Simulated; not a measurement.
**EuZn2P2: the effect of functional**

Crystal: EuZn2P2.

```
Eu Zn P
1.0
     4.06419    0.00000    0.00000
    -2.03209    3.51969    0.00000
     0.00000    0.00000    6.91073
Eu Zn P
1 2 2
Direct
  0.00000 0.00000 0.00000
  0.33333 0.66667 0.63406
  0.66667 0.33333 0.36594
  0.33333 0.66667 0.27023
  0.66667 0.33333 0.72977
```

The cell is a database's computed one.

Alike in all runs:

- Program: an electronic-structure code
- Task: band structure
- Potentials or basis: all-electron LAPW, scalar-relativistic
- Basis error allowed: 0.002 eV/atom
- k mesh: 8 × 8 × 4
- Occupations: fermi-dirac, width 0.05 eV
- Spin: collinear spin, ferromagnetic start
- Starting moments: [7.0, 0.0, 0.0, 0.0, 0.0] μB

```tsv
functional	cutoff	pressure (GPa)	moment (μB)	largest force (eV/Å)
PBEsol	235 eV (chosen from the basis error)	-3.1	6.99	0.13
LDA	235 eV (chosen from the basis error)	-5.6	6.99	0.06
r2SCAN	234 eV (chosen from the basis error)	?	?	?
```

**Question.** What does the run with functional r2SCAN give?

**Answer.** Pressure -0.3 GPa; moment 7.00 μB; largest force 0.02 eV/Å.

Caveats: an open f shell can end in a state above the lowest; a cell with one magnetic atom can't hold antiferromagnetic order, which such compounds often take.

Wall-clock times with 5 atoms in the input: PBEsol band structure, 42 s; LDA band structure, 44 s; r2SCAN band structure, 58 s. They ran on 4 threads of Arm Neoverse V2. Each time covers all that its run computed. The hosts were shared with other jobs. The program was a development build.
